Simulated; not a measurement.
**GaSe: iterations to self-consistency**

Computed with an electronic-structure code, DFT PBE, scalar-relativistic, plane waves, PAW.

```cif
data_structure
_symmetry_space_group_name_H-M 'P 1'
_symmetry_Int_Tables_number 1
_cell_length_a 8.9733
_cell_length_b 8.9733
_cell_length_c 8.9733
_cell_angle_alpha 24.280
_cell_angle_beta 24.280
_cell_angle_gamma 24.280
_cell_volume 107.38
loop_
_atom_site_label
_atom_site_type_symbol
_atom_site_fract_x
_atom_site_fract_y
_atom_site_fract_z
_atom_site_occupancy
Ga1 Ga 0.95319 0.95319 0.95319 1
Ga2 Ga 0.04646 0.04646 0.04646 1
Se1 Se 0.24233 0.24233 0.24233 1
Se2 Se 0.42403 0.42403 0.42403 1
```

* plane-wave cutoff: 420 eV
* Γ-centred k-mesh: 9×9×9
* occupation rule: Gaussian smearing, 0.02 eV
* spin treatment: unpolarised

Each run starts from superposed atomic densities and uses the program's default quasi-Newton mixer with a history of 8 with its automatic preconditioner, at most 120 iterations and the default threshold on the density residual; only the mixing step differs.

| mixing step | iterations | converged | density residual (eV) at iterations 1, 3, 5 |
| --- | --- | --- | --- |
| 0.02 | 10 | yes | 1.1 0.062 0.0013 |
| 0.05 | 9 | yes | 1.1 0.046 0.00049 |
| 0.1 | 10 | yes | 1.1 0.044 0.00037 |
| 0.4 | 9 | yes | 1.1 0.046 0.0006 |
| 0.8 | 9 | yes | 1.1 0.078 0.00053 |

Run times: 5 timed runs behind this (PBE single point; inputs of 4 atoms) took 12 to 14 s of wall time each (median 12 s), on 2 threads (processor not recorded). The program was a development build.
